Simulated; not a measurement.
The system is NbAs2.

```
Nb As
1.0
     4.68400   -1.69800    0.00000
     4.68400    1.69800    0.00000
    -3.83093    0.00000    6.79326
Nb As
2 4
Direct
  0.84260 0.84260 0.80350
  0.15740 0.15740 0.19650
  0.14000 0.14000 0.52800
  0.86000 0.86000 0.47200
  0.59410 0.59410 0.89160
  0.40590 0.40590 0.10840
```

Base run:

```yaml
Program: an electronic-structure code
Functional: PBE0
Potentials_or_basis: built-in PAW
Cutoff: "420 eV (not typed: the program's choice for these potentials)"
k_mesh: 6 × 6 × 4
Occupations: fermi-dirac, width 0.05 eV
Spin: no spin polarisation
```

Its results: band gap on the k mesh 0.45 eV, indirect (least direct gap 0.62 eV); pressure -1.8 GPa; largest force 0.184 eV/Å.

The run is repeated on the same cell with these changes: functional from PBE0 to HSE06. What comes out?

Band gap on the k mesh none (metal or under the smearing width); pressure -1.7 GPa; largest force 0.163 eV/Å.

Caveats: the PAW data sets come from PBE, with cores solved anew for the run's functional, which leaves a small shift of forces and pressure; the thresholds are loose for stress.

A k mesh can miss the band edges.

Wall time of the runs with 6 atoms in the input: PBE0 single point, 73 s; HSE06 band structure, 3.5 min. They ran on one NVIDIA H100 GPU, with 2 threads of AMD EPYC 7R13 (Zen 3). The times give a sense of scale, and aren't a controlled comparison. The hosts were shared with other jobs. The program was a development build.
